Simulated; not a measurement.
## WO3: Seebeck coefficient and carrier response

Theory: DFT PBEsol, scalar-relativistic, plane waves, PAW. Cutoff 420 eV, 10×10×10 k-points (Γ-centred), Gaussian smearing of 0.02 eV. No spin polarisation.

The cell, relaxed at this level:
```
W O
1.0
     3.79934    0.00000    0.00000
     0.00000    3.79934    0.00000
     0.00000    0.00000    3.79934
W O
1 3
Direct
  0.00000 0.00000 0.00000
  0.00000 0.00000 0.50000
  0.00000 0.50000 0.00000
  0.50000 0.00000 0.00000
```

Spin–orbit coupling is left out, which matters for heavy elements.

Constant relaxation time and rigid bands. The levels are interpolated over the whole zone and filled by a Fermi function at the stated temperature, with the chemical potential set by the electron count. The Kohn–Sham gap on the mesh is 0.58 eV and isn't corrected.

Task: Give the Seebeck coefficient (μV/K; xx, yy, zz) and the conductivity masses (m_e; principal values, sorted) at 300 K against doping (cm⁻³).

Result:
```
doping S              m*
n 1e18  -574 -574 -574  0.25 0.25 0.25
n 1e19  -377 -377 -377  0.25 0.25 0.25
n 1e20  -188 -188 -188  0.26 0.26 0.26
n 1e21     -39 -39 -39  0.29 0.29 0.29
p 1e18     768 768 768  1.95 1.95 1.95
p 1e19     570 570 570  1.95 1.95 1.95
p 1e20     372 372 372  1.95 1.95 1.95
p 1e21     175 175 175  1.96 1.96 1.96
```

Task: At 10¹⁸ cm⁻³, which carrier is lighter?

Result: Electrons, 0.25 against 1.95 m_e (harmonic means of the principal values).

This form isn't the usual stable structure of the compound.

Cost: 1 run of about 2.3 core-minutes, on AMD EPYC 7R43 (Zen 3) (shared hosts).